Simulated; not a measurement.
ZrS: zone-centre modes under pressure

ZrS, Fm-3m, a = 5.232 Å. The structure is a COD entry; whether it is the stable form wasn't checked. The program: PBE, PAW, 420 eV, Γ-centred 14×14×14 mesh on 2 atoms, Fermi-Dirac smearing 0.15 eV; no spin polarisation. Cell and atoms are relaxed at each pressure with the symmetry kept; optical modes at Γ by linear response, in cm⁻¹, the highest.

```tsv
P (GPa)	V (Å³/atom)	ω1
0	17.902	238.2
8	16.966	277.1
25	15.582	?
```

Task: Get the mode's Grüneisen parameter γ = −d ln ω/d ln V from the other rows and predict the missing frequency.

Result: ln(V/V0) = 0.0000, -0.0537, -0.1388; a line through ln(ω/ω0) of the 2 known rows gives ω1: γ = 2.817, predicted 352.2, computed 339.2. The miss is 3.8 %: γ isn't constant over this range. In a metal these frequencies hang on the mesh and smearing.

Time and hardware: 3 timed runs behind this (PBE phonon) took 28 to 58 s of wall time each, on one thread of Intel Xeon Platinum 8488C (Sapphire Rapids) or Intel Xeon at 2.5 GHz (Skylake/Cascade Lake). The hosts were shared, and the program was a development build.
